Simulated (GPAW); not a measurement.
A run of GPAW 26.7.0:

File run.py:

```python
from ase import Atoms
from ase.filters import FrechetCellFilter
from ase.io import write
from ase.optimize import BFGS
from ase.units import GPa
from gpaw import GPAW, PW, setup_paths

setup_paths.insert(0, '.')

atoms = Atoms(['In', 'Ti', 'Ti', 'Ti'],
              cell=[[4.1562282633, 0.0, 0.0],
                    [0.0, 4.1562282633, 0.0],
                    [0.0, 0.0, 4.1562282633]],
              scaled_positions=[[0.0, 0.0, 0.0],
                                [0.5, 0.5, 0.0],
                                [0.5, 0.0, 0.5],
                                [0.0, 0.5, 0.5]],
              pbc=True)

calc = GPAW(mode=PW(600),
            xc='PBEsol',
            kpts={'size': (6, 6, 6), 'gamma': True},
            occupations={'name': 'fermi-dirac', 'width': 0.05},
            nbands=44,
            convergence={'density': 1e-05, 'forces': 0.0001},
            maxiter=150,
            txt='gpaw.txt')
atoms.calc = calc
opt = BFGS(FrechetCellFilter(atoms, scalar_pressure=5 * GPa), trajectory='relax.traj', logfile='-')
done = opt.run(fmax=0.02, steps=60)
calc.write('gs.gpw')
write('result.traj', atoms)
print('Converged:', done)
print('Cell:', atoms.cell.cellpar().round(4))
print('Volume:', round(atoms.get_volume(), 4))
print(atoms.get_scaled_positions().round(5))
```

Potentials or basis: PAW data sets generated in the run's folder for this functional, pw.

Launch:

```console
$ gpaw-setup -f PBEsol In Ti
$ OMP_NUM_THREADS=1 python run.py
```

Hardware: 1 thread of Intel(R) Xeon(R) Platinum 8488C (Sapphire Rapids), with other jobs on the host.

How long does it take, and how much memory?

Wall time 110 s on 1 thread of Intel(R) Xeon(R) Platinum 8488C (Sapphire Rapids), on a shared host, peak memory 0.29 GiB. Counts: scf iterations 41, plane waves 2440, bands 44, k points 20, ion steps 4.
